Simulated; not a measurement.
## ZrRh: how the energy converges with the cutoff

ZrRh, Pmma, a = 4.771 Å, b = 3.161 Å, c = 4.782 Å. The structure is a Materials Project entry; whether it is the stable form wasn't checked. The program: PBEsol, PAW, cutoff varied, Γ-centred 10×14×10 mesh on 4 atoms, Gaussian smearing 0.10 eV; no spin polarisation. Single points at one geometry, the cutoff alone changed; ΔE is the energy at zero smearing over the run at 500 eV. The runs up to 350 eV lie under the cutoff recommended for these PAW datasets.

```
cutoff (eV)  ΔE (meV/atom)
        250         853.47
        300          99.90
        350              ?
        420           0.95
```

Question: Assume ΔE falls exponentially with the cutoff, fit y = ln ΔE against x, the cutoff in eV, to the other rows, and predict the missing value.

Answer: y = 6.749, 4.604, -0.051. Means x = 323.3, y = 3.7673; Σ(Δx)² = 15267, ΣΔxΔy = -607.3; the slope is their ratio. y = 16.63 − 0.03978 x, a factor of ten per 58 eV. At 350 eV this gives ΔE = 14.98 meV/atom. The run gave 8.54, a ratio of 1.75. Between neighbouring rows the decay runs from a factor of ten per 47 eV to one per 73 eV, so one exponential is only a rough guide.

Timing: 5 of the runs behind this (PBEsol single point; inputs of 4 atoms) needed 7.8 to 21 s of wall time each (median 10 s), on 2 threads (processor not recorded). The program was a development build.
